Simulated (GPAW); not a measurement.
Runs of GPAW 26.7.0 on V. Symmetry: Im-3m, No. 229, cubic system. The conventional cell has a = 3.029 Å, b = 3.029 Å, c = 3.029 Å, α = 90.00°, β = 90.00°, γ = 90.00°. V (site symmetry m-3m) is surrounded by 8 V at 2.62 Å. 

```tsv
task	level	potentials or basis	cell	optimizer	fmax	max steps	convergence	band path	gap on the mesh (eV)	pressure (GPa)	moment (μB)	relaxed volume (Å³/atom)
relaxation of cell and atoms	PBEsol	PAW data sets generated in the run's folder for this functional, pw	relaxed	FIRE	0.01 eV/Å	40	density=1e-05 forces=0.0001	-	none	0.0	0.00	13.05
band structure	PBEsol	PAW data sets generated in the run's folder for this functional, pw	as given	-	-	-	-	GHNGPH,PN	-	-10.7	0.00	-
band structure	LDA	the program's PAW data sets (release 1.2.1) made for this functional, pw	as given	-	-	-	-	GHNGPH,PN	-	(b)	0.00	-
band structure	RPBE	the program's PAW data sets (release 1.2.1) made for this functional, pw	as given	-	-	-	-	GHNGPH,PN	-	(a)	0.00	-
band structure	revPBE	the program's PAW data sets (release 1.2.1) made for this functional, pw	as given	-	-	-	-	GHNGPH,PN	-	-0.9	0.00	-
relaxation of cell and atoms	LDA	the program's PAW data sets (release 1.2.1) made for this functional, pw	relaxed	FIRE	0.02 eV/Å	40	density=1e-05 forces=0.0001	-	none	0.0	0.00	12.55
relaxation of cell and atoms	RPBE	the program's PAW data sets (release 1.2.1) made for this functional, pw	relaxed	FIRE	0.01 eV/Å	100	density=1e-05 forces=0.0001	-	none	0.0	0.00	13.92
```

Alike in all rows: spin collinear, ferromagnetic start; k mesh 12 × 12 × 12; cutoff (eV) 600; smearing fermi-dirac 0.05 eV.

Question: Estimate the missing entries.

Answer: (a) 0.3; (b) -17.1.

Caveats: each step starts from the last one's moments, so a moment once lost doesn't come back (some runs); the real-space grid changes only in steps as the cell moves (some runs); so large a pressure means that the cell lies far from this level's equilibrium, or that cutoff or potentials fall short (some runs).

A gap of «none» marks a metal or a gap under the smearing width.

Runs at the PBE level aren't shown here.

Wall time of the runs: LDA band structure, 23 s; revPBE band structure, 27 s; PBEsol band structure, 27 s; RPBE band structure, 31 s; RPBE cell relaxation, 40 s; LDA cell relaxation, 74 s; PBEsol cell relaxation, 78 s. They ran on one thread of Intel Xeon Platinum 8488C (Sapphire Rapids). Each time covers all that its run computed. The hosts were shared, so the times are rough.
